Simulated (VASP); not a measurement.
# CoC23 (a cell with a defect) in VASP: further runs, part 2 of 2

VASP 6.6.1. Earlier steps stand in the parts before.

**3. Single point, PBEsol+U, collinear spin, ferromagnetic start**

File INCAR:

```
SYSTEM = CoC23
ALGO     = Normal         ! electronic algorithm
EDIFF    = 1E-5           ! SCF threshold, eV
ENCUT    = 450            ! plane-wave cutoff, eV
GGA      = PS             ! functional
ISIF     = 2              ! what is computed and relaxed
ISMEAR   = 0              ! smearing method
ISPIN    = 2              ! spin polarisation
ISYM     = 0            
KPAR     = 4            
LASPH    = .TRUE.         ! aspherical terms in the spheres
LCHARG   = .FALSE.        ! write CHGCAR
LDAU     = .TRUE.         ! DFT+U
LDAUJ    = 0 0          
LDAUL    = 2 -1           ! shell
LDAUPRINT= 1            
LDAUTYPE = 2            
LDAUU    = 4 0            ! U, eV
LMAXMIX  = 4              ! l up to which the mixer works
LORBIT   = 11             ! projections on sites
LREAL    = Auto         
LWAVE    = .FALSE.        ! write WAVECAR
MAGMOM   = 5 0 0 0 0 0 0 0 0 0 0 0 0 0 0 0 0 0 0 0 0 0 0 0 ! initial moments
NELM     = 120            ! most SCF steps
PREC     = Accurate       ! precision mode
SIGMA    = 0.03           ! smearing width, eV
```

File KPOINTS:

```
k-points
0
G
  3 4 4
  0 0 0
```

File POSCAR:

```
CoC23                                   
1.0
    0.0000000000      5.3503200000      5.3503200000
    3.5668800000      0.0000000000      3.5668800000
    3.5668800000      3.5668800000      0.0000000000
  Co              C             
     1    23
Direct
     0.9878476403487173    0.0049593300314125    0.0020533564427051
     0.0035531218769214    0.0002490914613678    0.4939023413346967
     0.0035119759204198    0.4970045869105120    0.9973360023087092
     0.0045597664325952    0.4965693937557836    0.4937867818091033
     0.3329417354921900    0.0020489777192848    0.9993164555465434
     0.3397686622370288    0.9978867889695974    0.4890088729895294
     0.3398835339681217    0.4916126669084846    0.9952607361898697
     0.3340070472018436    0.4997498337682955    0.4971031331500487
     0.6668460989475973    0.9981103504614416    0.9952743976210872
     0.6604394305660513    0.0015507457939518    0.5045111283555771
     0.6605393568058398    0.5071946290560274    0.9988435891809085
     0.6685462425686007    0.4988406453607014    0.4961136214343395
     0.0960992722090573    0.1374846704001351    0.1344344705618115
     0.1006174706154266    0.1348052187984143    0.5751741921716713
     0.1006626494907130    0.5780728217503295    0.1320277422294050
     0.0863583913126749    0.6235764843247006    0.6206150260927260
     0.4262285610627238    0.1169559607491584    0.1142733694979648
     0.4130178610639934    0.1245654894883434    0.6286209383897696
     0.4131250655906333    0.6313012836427109    0.1218882830357443
     0.4193009204562929    0.6228327960061945    0.6202436432212957
     0.7033031397034035    0.1493615921017358    0.1467034806224493
     0.7521534741612531    0.1252465824923577    0.6205238555485726
     0.7521155993572196    0.6233969479254817    0.1225353728357398
     0.7502899826106977    0.6242481121235713    0.6215672094297250
```

Potentials or basis: VASP PAW PBE potentials, release 64 (Co, C).

On the command line:

```
$ cat potpaw_PBE.64/Co/POTCAR potpaw_PBE.64/C/POTCAR > POTCAR
$ mpirun -np 4 vasp_std > vasp.out
```

Run time: 2.4 min. Hardware: 4 MPI ranks of Intel Xeon 6975P-C (Granite Rapids), shared host; peak memory 0.46 GiB.

It converged, with:

| Item | Value |
| --- | --- |
| Free energy | -219.3637 eV |
| Largest force | 2.109 eV/Å |
| Band gap on the k mesh | none (metal or under the smearing width) |
| Net moment | 1.00 μB per cell |
| Site moments | Co +0.79; C +0.00, +0.01, -0.00, -0.02, -0.01, +0.05 μB |
| Valence electrons inside the program's atomic spheres | Co 9.54; C 2.60, 2.58, 2.63, 2.59, 2.62, 2.66, 2.64, 2.56, 2.61, 2.57, 2.67, 2.54 |

Forces in eV/Å, atoms in the order of the input:
```
Co  -0.427  0.606  0.605
C    0.013  0.002 -0.566
C    0.004 -0.549  0.001
C    0.579 -0.020 -0.018
C   -0.107 -0.009 -0.006
C   -0.121  0.103  0.114
C   -0.111  0.094  0.097
C    0.033 -0.028 -0.021
C   -0.051  0.227  0.216
C   -0.051 -0.008  0.052
C   -0.046  0.045 -0.013
C   -0.028  0.039  0.039
C   -1.141 -1.251 -1.258
C    1.237  0.918 -1.293
C    1.233 -1.301  0.914
C   -0.015  0.034  0.022
C    0.131 -0.006 -0.003
C    0.065 -0.010  0.016
C    0.066  0.006 -0.021
C   -0.009 -0.037 -0.031
C   -1.205  1.074  1.076
C    0.016  0.006  0.046
C    0.002  0.049  0.011
C   -0.068  0.016  0.021
```

Levels at points of the mesh, in eV from the Fermi level:
Spin up:
```tsv
k point	band 48	band 49	band 50	band 51	band 52	band 53	band 54	band 55
(0.00, 0.00, 0.00)	-3.02	-2.66	-2.61	0.12	1.82	1.91	3.01	3.08
(0.00, 0.50, 0.00)	-3.50	-2.48	-2.40	-0.67	0.21	1.50	3.08	3.43
(0.00, 0.00, 0.50)	-3.50	-2.48	-2.40	-0.67	0.21	1.50	3.08	3.43
(0.00, 0.50, 0.50)	-3.83	-2.49	-2.42	-0.66	0.49	1.43	2.53	3.25
```
Spin down:
```tsv
k point	band 46	band 47	band 48	band 49	band 50	band 51	band 52	band 53	band 54	band 55
(0.00, 0.00, 0.00)	-2.96	-2.89	-2.55	-2.46	-2.44	0.73	2.09	2.13	3.04	3.12
(0.00, 0.50, 0.00)	-3.59	-3.19	-3.03	-2.01	-1.97	0.25	0.95	1.99	3.13	3.48
(0.00, 0.00, 0.50)	-3.59	-3.19	-3.03	-2.01	-1.97	0.25	0.95	1.99	3.13	3.48
(0.00, 0.50, 0.50)	-3.78	-3.26	-3.08	-2.06	-1.97	0.30	1.25	1.90	2.54	3.28
```

Eigenvalues of the final occupation matrices:
| site | spin | trace | eigenvalues |
| --- | --- | --- | --- |
| site 1 d | 1 | 4.41 | 0.81 0.82 0.89 0.95 0.95 |
| site 1 d | 2 | 3.72 | 0.59 0.62 0.62 0.94 0.94 |

Caveat: the k mesh is coarse (spacing up to 0.38 Å⁻¹), so the values aren't converged; the PAW data sets were made with another functional, which shifts forces and pressure a little; the moment fell far below its start of 5 μB, so a state of higher moment may lie lower in energy; the U is typed as a test and isn't derived for this compound. The state reached can hang on the start; a lower one may exist.

**4. Single point, PBEsol+U, collinear spin, ferromagnetic start**

INCAR, as its differences from that of step 3:

```diff
@@ -17,3 +17,3 @@
 LDAUTYPE = 2            
-LDAUU    = 4 0            ! U, eV
+LDAUU    = 6 0            ! U, eV
 LMAXMIX  = 4              ! l up to which the mixer works
@@ -24,2 +24,3 @@
 NELM     = 120            ! most SCF steps
+NUPDOWN  = 5              ! fixed moment
 PREC     = Accurate       ! precision mode
```

KPOINTS is that of step 3.

POSCAR is that of step 3.

On the command line:

```
$ cat potpaw_PBE.64/Co/POTCAR potpaw_PBE.64/C/POTCAR > POTCAR
$ mpirun -np 4 vasp_std > vasp.out
```

It took 2.6 min on 4 MPI ranks of Intel Xeon 6975P-C (Granite Rapids), shared host; peak memory 0.44 GiB.

The run converged. Its results:

| Property | Result |
| --- | --- |
| Free energy | -214.9091 eV |
| Largest force | 0.162 eV/Å |
| Net moment | 5.00 μB per cell |
| Site moments | Co +3.03; C +0.02, +0.00, -0.00, +0.01, +0.27, +0.03, +0.09, +0.04, +0.24 μB |
| Valence electrons inside the program's atomic spheres | Co 9.36; C 2.60, 2.59, 2.58, 2.63, 2.62, 2.71, 2.69, 2.56, 2.57, 2.68, 2.55 |

Forces on the atoms (eV/Å):
```
Co  -0.045  0.024  0.022
C   -0.006  0.003  0.026
C   -0.015  0.043  0.002
C   -0.025 -0.002  0.001
C    0.008 -0.022 -0.018
C    0.020 -0.003 -0.022
C    0.030 -0.041 -0.010
C    0.018 -0.009 -0.002
C    0.012  0.044  0.034
C   -0.040  0.000  0.044
C   -0.033  0.037 -0.006
C   -0.003  0.003  0.002
C   -0.070 -0.101 -0.106
C    0.100  0.049 -0.104
C    0.094 -0.105  0.047
C    0.020 -0.010 -0.022
C    0.003  0.011  0.013
C    0.006 -0.009  0.021
C    0.006  0.010 -0.021
C    0.002 -0.001  0.005
C   -0.065  0.059  0.065
C    0.003  0.002  0.013
C   -0.012  0.016  0.008
C   -0.008  0.003  0.007
```

Eigenvalues of the final occupation matrices:
| site | spin | trace | eigenvalues |
| --- | --- | --- | --- |
| site 1 d | 1 | 5.12 | 0.99 0.99 1.03 1.05 1.06 |
| site 1 d | 2 | 2.56 | 0.05 0.06 0.81 0.81 0.82 |

Caveat: the k mesh is coarse (spacing up to 0.38 Å⁻¹), so the values aren't converged; the PAW data sets were made with another functional, which shifts forces and pressure a little; the total moment is fixed, so each spin has its own Fermi level; the U is typed as a test and isn't derived for this compound. The state reached can hang on the start; a lower one may exist.

**5. The runs side by side**

| task | U | fixed moment (μB) | cell | moment (μB) | largest force (eV/Å) |
| --- | --- | --- | --- | --- | --- |
| relaxation of the atoms | Co d U = 4 eV | 5 | atoms relaxed from: atoms moved at random, drawn with an rms of 0.05 Å | 5.00 | 0.03 |
| single point | Co d U = 4 eV | - | as given | 1.00 | 2.11 |
| single point | Co d U = 6 eV | 5 | as given | 5.00 | 0.16 |

Alike in all rows: level PBEsol+U; potentials or basis VASP PAW PBE potentials, release 64 (Co, C); spin collinear, ferromagnetic start; k mesh 3 × 4 × 4; cutoff (eV) 450; smearing gaussian 0.03 eV; the mesh is coarse, so values aren't converged.

Caveats: all runs use coarse meshes; the PAW data sets were made with another functional, which shifts forces and pressure a little; the U is typed as a test and isn't derived for this compound; the total moment is fixed, so each spin has its own Fermi level (some runs); the electronic state changed during the relaxation (some runs); the moment fell far below its start of 5 μB, so a state of higher moment may lie lower in energy (some runs).

Absolute energies hang on the potentials; compare differences alone.
